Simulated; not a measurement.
# LiPd (P-6m2): notebook

Runs on LiPd. Level: PBE. Tasks: single point.

All numbers are computed with an electronic-structure code; they aren't measurements. Logs are shortened: lines on timing, memory, paths and dates and some standing lists are left out, and cuts for length are marked.

## Step 1: Starting point

Symmetry: P-6m2, No. 187, hexagonal system. Conventional cell: a = 2.767 Å, b = 2.767 Å, c = 4.131 Å, α = 90.00°, β = 90.00°, γ = 120.00°. Pd (site symmetry -6m2) is surrounded by 6 Li at 2.61 Å and 6 Pd at 2.77 Å. Li (site symmetry -6m2) has 6 Pd at 2.61 Å and 6 Li at 2.77 Å as nearest neighbours.

## Step 2: Single point, PBE, 12.88 Å³/atom (volume scaled by 0.94)

File input.yaml:

```yaml
crystal:
  lattice:
    - [2.7108086386, 0.0, 0.0]
    - [-1.3554043193, 2.3476291459, 0.0]
    - [0.0, 0.0, 4.0462783807]
  atoms:
    - { symbol: Pd, position: [0.3333333333, 0.6666666667, 0.5] }
    - { symbol: Li, position: [0.0, 0.0, 0.0] }
kpoints:
  mp_grid: { grid: [11, 11, 7] }
scf:
  occupations: { method: fermi_dirac, width: 0.05 }
hamiltonian:
  xc: pbe
  pseudopotentials: { kind: all_electron, lapw: { basis_error: 0.0005 } }
output:
  forces: true
  stress: true
  eigenvalues: true
```

Potentials or basis: all-electron LAPW, scalar-relativistic.

On the command line:

```bash
$ dft run input.yaml --threads 1 --pin off --max-ram 3072MiB --backend cpu --events-out ev --progress --plain --runs-dir out
```

The program printed:

```text
Warning: RAYON_NUM_THREADS=1 ignored (pool sized by the plan → 1); use --threads N
LAPW: plane waves up to 8.811 Å⁻¹, error target 5.0e-4 eV per atom; small_component_spin mean_spin; Li in spheres of 1.202 Å, 3 of its electrons in bands, Dirac shells []; Pd in spheres of 1.355 Å, 28 of its electrons in bands, Dirac shells [] (how accurate: hamiltonian.pseudopotentials.lapw.basis_error, Limitations)
Engine: dft, aarch64-unknown-linux-gnu
Pseudopotentials: kind: all_electron
Pseudopotential: Pd, LAPW, valence charge 28, lapw/all_electron/scalar/gaussian/Pd, Koelling and Harmon's equation, gaussian nucleus
Pseudopotential: Li, LAPW, valence charge 3, lapw/all_electron/scalar/gaussian/Li, Koelling and Harmon's equation, gaussian nucleus
Functional definition: PBE
  parameter kappa = 0.804
  parameter beta = 0.06672455060314922
  exchange = pbe_x(kappa = kappa, mu = beta*pi^2/3)
  correlation = pbe_c(beta = beta)
Crystal: 2 atoms, lattice volume = 25.750 Å³
Basis set: ecut = 295.81100761166635 eV, 299 PW (Γ), exchange–correlation at level 2
Bands: 20, of which v1, the nominal top of the filled ones, is band 16 counted from 1 (15 counted from 0)
Symmetry: 12 space group operations
Space group: P-6m2 (ITA 187), of the structure as read, at distance tolerance 3.0e-5 Å
k-points: 64 of 847 (time reversal used)
Non-local potential: Pd, projectors of the file, none
Non-local potential: Li, projectors of the file, none
Initial density: superposition of atomic densities (chi_scale 0.1, normalization cell, long waves kept (reshape's long-wave potential 0.00 eV rms))
Initial wavefunctions: plane waves of lowest kinetic energy (no species holds an atomic orbital)
Functional: x = pbe(κ = 0.804, μ = 0.2195149727645171), c = pbe(β = 0.06672455060314922)
iter 1 solved again at ethr=1.64e-2 eV; its pass at ethr=1.00e-1 eV (dr2=5.07e0 eV) is discarded
SCF iter   1: F=—  HF=-137514.805722 eV  |F-HF|=—  |Δ(HF+E_count)|=         —  Δρ=9.32e-2  dr2=5.07e0  ethr=1.64e-2  ⟨swp⟩=2.0  Hψ=8143  notcnv=0
preconditioner: auto → none  [insulator: Δε(μ)=0.126 eV  Ē_g=9.505 eV  σ=0.050 eV  W_gap=0.54  n_scr=8 (ndim 8)  ℏωp=24.3 eV  f_vac=0.000  D(μ)=0.38/eV (n_scr^D=2)  ε∞_Penn≈7.5]
SCF iter   2: F=—  HF=-137517.599090 eV  |F-HF|=—  |Δ(HF+E_count)|=    2.79e0  Δρ=8.56e-2  dr2=5.22e0  ethr=1.64e-2  ⟨swp⟩=3.2  Hψ=3763  notcnv=0
SCF iter   3: F=—  HF=-137512.447406 eV  |F-HF|=—  |Δ(HF+E_count)|=    5.15e0  Δρ=2.56e-2  dr2=5.81e-1  ethr=1.64e-2  ⟨swp⟩=3.0  Hψ=3582  notcnv=0
iter 4 solved again at ethr=2.75e-5 eV; its pass at ethr=1.87e-3 eV (dr2=8.54e-3 eV) is discarded
SCF iter   4: F=—  HF=-137512.189330 eV  |F-HF|=—  |Δ(HF+E_count)|=         —  Δρ=5.58e-3  dr2=8.55e-3  ethr=2.75e-5  ⟨swp⟩=2.0  Hψ=6525  notcnv=0
the basis was enlarged: its passes take 611.1 KiB over the memory plan, 1 of 1 planned eigensolver slots
SCF iter   5: F=—  HF=-137512.186506 eV  |F-HF|=—  |Δ(HF+E_count)|=   2.82e-3  Δρ=2.26e-3  dr2=4.44e-3  ethr=2.75e-5  ⟨swp⟩=3.0  Hψ=3995  notcnv=0
SCF iter   6: F=—  HF=-137512.185637 eV  |F-HF|=—  |Δ(HF+E_count)|=   8.69e-4  Δρ=1.63e-3  dr2=1.84e-3  ethr=1.43e-5  ⟨swp⟩=2.0  Hψ=3499  notcnv=0
SCF iter   7: F=—  HF=-137512.185037 eV  |F-HF|=—  |Δ(HF+E_count)|=   6.00e-4  Δρ=7.66e-4  dr2=4.47e-4  ethr=5.94e-6  ⟨swp⟩=2.0  Hψ=3499  notcnv=0
SCF iter   8: F=—  HF=-137512.184882 eV  |F-HF|=—  |Δ(HF+E_count)|=   1.55e-4  Δρ=1.69e-4  dr2=2.27e-5  ethr=1.44e-6  ⟨swp⟩=2.0  Hψ=3499  notcnv=0
SCF iter   9: F=—  HF=-137512.184875 eV  |F-HF|=—  |Δ(HF+E_count)|=   7.55e-6  Δρ=2.34e-5  dr2=4.36e-7  ethr=7.32e-8  ⟨swp⟩=2.0  Hψ=3499  notcnv=0
SCF iter  10: F=-137512.184874 eV  HF=-137512.184874 eV  |F-HF|=5.82e-11  |Δ(HF+E_count)|=   1.57e-7  Δρ=5.33e-7  dr2=5.00e-11  ethr=1.41e-9  ⟨swp⟩=2.0  Hψ=3499  notcnv=0
SCF 1 converged in 10 iterations: F = -137512.184874 eV  dr2 = 5.00e-11
SCF converged after 10 iterations
Free energy (F): -137512.184874 eV
Harris-Foulkes:  -137512.184874 eV  (|F-HF|=5.82e-11)
Internal energy: -137512.178656 eV  (E = F + TS)
E sigma→0 (E₀):  -137512.181765 eV
Entropy (-TS):   -0.006218 eV (-3.109 meV/atom)
Fermi energy:    13.768548 eV
--- Per-component energies (eV) ---
  E_band       = -3406.009165
  E_kinetic    = 143504.735183
  E_xc         = -3975.463612
  E_electrostatic = -277041.450227  (all electrons and nuclei)
  E_smearing   = -0.006218  (= −TS)
  E_closure    = 0.000000  (closes the sum)
  E_atoms      = -137505.746714  (free atoms, spherical and without spin; not in F)
  Σ components = -137512.184874   (vs F -137512.184874, Δ=0.00e0)
  Basis errors (estimates in eV, not in F): energy 7.8e-5 per atom: plane waves 5.8e-5 (3.0e-5 summed), levels above the bands 3.6e-108, relativity 1.8e-8, radial functions 2.1e-5, core shells 8.8e-8; eigenvalues (radial functions only) 8.1e-7; not estimated: angular momenta, meshes, grids; target (lapw.basis_error) 5.0e-4; muffin-tin radii Li 1.202 Å, Pd 1.355 Å
--- Forces (eV/Å), atoms counted from 1 ---
  atom   1  Pd    -0.00000000     0.00000000     0.00000000
  atom   2  Li     0.00000000    -0.00000000    -0.00000000
  max |Σ_I F_I| component: 9.25e-18 eV/Å
--- Stress (GPa, compression-positive) ---
       10.581281       0.000000      -0.000000
        0.000000      10.581281       0.000000
       -0.000000       0.000000       6.864292
  P = ⅓ Tr σ = 9.3423 GPa (93.423 kbar)
--- Band table (eV; the first three rows and the last of 64) ---
  k-point 0: bands = ["-310.6538", "-310.6352", "-310.6352", "-310.6344", "-310.6344", "-70.4100", "-36.1230", "-35.9597", "-35.9597", "-31.7293", "7.6210", "9.6537", "11.0619", "11.0619", "12.7202", "12.7202", "15.0531", "22.0097", "30.8830", "30.8830"]
  k-point 1: bands = ["-310.6538", "-310.6352", "-310.6352", "-310.6344", "-310.6344", "-70.4099", "-36.1242", "-35.9597", "-35.9597", "-31.7278", "7.6929", "9.7559", "11.0649", "11.0649", "12.7090", "12.7090", "14.4619", "22.8365", "30.8923", "30.8923"]
  k-point 2: bands = ["-310.6538", "-310.6352", "-310.6352", "-310.6344", "-310.6344", "-70.4099", "-36.1270", "-35.9597", "-35.9597", "-31.7246", "7.8488", "10.1088", "11.0716", "11.0716", "12.6841", "12.6841", "13.2235", "24.7588", "30.8522", "30.8522"]
  k-point 63: bands = ["-310.6538", "-310.6352", "-310.6352", "-310.6344", "-310.6344", "-70.3599", "-36.2529", "-36.1815", "-36.0689", "-31.6751", "10.1284", "10.3753", "10.8407", "11.3220", "12.0458", "16.7386", "19.2047", "20.0389", "21.3364", "23.0883"]
```

Run time: 37 s. Hardware: 1 thread of Arm Neoverse N1, shared host; peak memory 0.33 GiB.

What came out:

- Free energy: -137512.1849 eV
- Pressure: 9.3 GPa
- Band gap on the k mesh: none (metal or under the smearing width)

## Step 3: Single point, PBE, 13.15 Å³/atom (volume scaled by 0.96)

Edit input.yaml of step 2 so:

```diff
@@ -2,5 +2,5 @@
   lattice:
-    - [2.7108086386, 0.0, 0.0]
-    - [-1.3554043193, 2.3476291459, 0.0]
-    - [0.0, 0.0, 4.0462783807]
+    - [2.7298994693, 0.0, 0.0]
+    - [-1.3649497347, 2.3641622902, 0.0]
+    - [0.0, 0.0, 4.0747742377]
   atoms:
```

Potentials or basis: all-electron LAPW, scalar-relativistic.

On the command line:

```bash
$ dft run input.yaml --threads 1 --pin off --max-ram 3072MiB --backend cpu --events-out ev --progress --plain --runs-dir out
```

Wall time 37 s (1 thread of Arm Neoverse N1, shared host); peak memory 0.33 GiB.

It converged, with:

```
Free energy            : -137512.2124 eV
Pressure               : 6.8 GPa
Band gap on the k mesh : none (metal or under the smearing width)
```

## Step 4: Single point, PBE, 13.42 Å³/atom (volume scaled by 0.98)

Edit input.yaml of step 3 so:

```diff
@@ -2,5 +2,5 @@
   lattice:
-    - [2.7298994693, 0.0, 0.0]
-    - [-1.3649497347, 2.3641622902, 0.0]
-    - [0.0, 0.0, 4.0747742377]
+    - [2.7487269572, 0.0, 0.0]
+    - [-1.3743634786, 2.380467373, 0.0]
+    - [0.0, 0.0, 4.102877017]
   atoms:
```

On the command line:

```bash
$ dft run input.yaml --threads 1 --pin off --max-ram 3072MiB --backend cpu --events-out ev --progress --plain --runs-dir out
```

It took 37 s on 1 thread of Arm Neoverse N1, shared host; peak memory 0.33 GiB.

The run converged. Its results:

- Free energy: -137512.2318 eV
- Pressure: 4.6 GPa
- Band gap on the k mesh: none (metal or under the smearing width)

## Step 5: Single point, PBE, 13.70 Å³/atom

Edit input.yaml of step 4 so:

```diff
@@ -2,5 +2,5 @@
   lattice:
-    - [2.7487269572, 0.0, 0.0]
-    - [-1.3743634786, 2.380467373, 0.0]
-    - [0.0, 0.0, 4.102877017]
+    - [2.7673, 0.0, 0.0]
+    - [-1.38365, 2.3965520999, 0.0]
+    - [0.0, 0.0, 4.1306]
   atoms:
```

On the command line:

```bash
$ dft run input.yaml --threads 1 --pin off --max-ram 3072MiB --backend cpu --events-out ev --progress --plain --runs-dir out
```

Run time: 37 s. Hardware: 1 thread of Arm Neoverse N1, shared host; peak memory 0.33 GiB.

It converged, with:

| Quantity | Value |
| --- | --- |
| Free energy | -137512.2440 eV |
| Pressure | 2.6 GPa |
| Band gap on the k mesh | none (metal or under the smearing width) |

## Step 6: Single point, PBE, 13.97 Å³/atom (volume scaled by 1.02)

Edit input.yaml of step 5 so:

```diff
@@ -2,5 +2,5 @@
   lattice:
-    - [2.7673, 0.0, 0.0]
-    - [-1.38365, 2.3965520999, 0.0]
-    - [0.0, 0.0, 4.1306]
+    - [2.7856270242, 0.0, 0.0]
+    - [-1.3928135121, 2.4124237684, 0.0]
+    - [0.0, 0.0, 4.1579557641]
   atoms:
```

Potentials or basis: all-electron LAPW, scalar-relativistic.

On the command line:

```bash
$ dft run input.yaml --threads 1 --pin off --max-ram 3072MiB --backend cpu --events-out ev --progress --plain --runs-dir out
```

Run time: 37 s. Hardware: 1 thread of Arm Neoverse N1, shared host; peak memory 0.33 GiB.

The run converged. Its results:

```
Free energy            : -137512.2496 eV
Pressure               : 0.8 GPa
Band gap on the k mesh : none (metal or under the smearing width)
```

## Step 7: Single point, PBE, 14.24 Å³/atom (volume scaled by 1.04)

Edit input.yaml of step 6 so:

```diff
@@ -2,5 +2,5 @@
   lattice:
-    - [2.7856270242, 0.0, 0.0]
-    - [-1.3928135121, 2.4124237684, 0.0]
-    - [0.0, 0.0, 4.1579557641]
+    - [2.8037160182, 0.0, 0.0]
+    - [-1.4018580091, 2.4280892968, 0.0]
+    - [0.0, 0.0, 4.1849562334]
   atoms:
```

On the command line:

```bash
$ dft run input.yaml --threads 1 --pin off --max-ram 3072MiB --backend cpu --events-out ev --progress --plain --runs-dir out
```

Run time: 37 s. Hardware: 1 thread of Arm Neoverse N1, shared host; peak memory 0.33 GiB.

It converged, with:

| Item | Value |
| --- | --- |
| Free energy | -137512.2496 eV |
| Pressure | -0.8 GPa |
| Band gap on the k mesh | none (metal or under the smearing width) |

## Step 8: Single point, PBE, 14.52 Å³/atom (volume scaled by 1.06)

Edit input.yaml of step 7 so:

```diff
@@ -2,5 +2,5 @@
   lattice:
-    - [2.8037160182, 0.0, 0.0]
-    - [-1.4018580091, 2.4280892968, 0.0]
-    - [0.0, 0.0, 4.1849562334]
+    - [2.8215745635, 0.0, 0.0]
+    - [-1.4107872817, 2.4435552507, 0.0]
+    - [0.0, 0.0, 4.2116127243]
   atoms:
```

On the command line:

```bash
$ dft run input.yaml --threads 1 --pin off --max-ram 3072MiB --backend cpu --events-out ev --progress --plain --runs-dir out
```

Run time: 37 s. Hardware: 1 thread of Arm Neoverse N1, shared host; peak memory 0.33 GiB.

Results (log left out):

- Free energy: -137512.2443 eV
- Pressure: -2.2 GPa
- Band gap on the k mesh: none (metal or under the smearing width)

## Step 9: For comparison

An earlier run on the cell as given: functional PBE; potentials or basis all-electron LAPW, scalar-relativistic; cutoff 263 eV (chosen from the basis error); basis error allowed 0.001 eV/atom; k mesh 11 × 11 × 7; occupations fermi-dirac, width 0.05 eV; no spin polarisation.

* Pressure: 2.6 GPa
* Band gap on the k mesh: none (metal or under the smearing width)
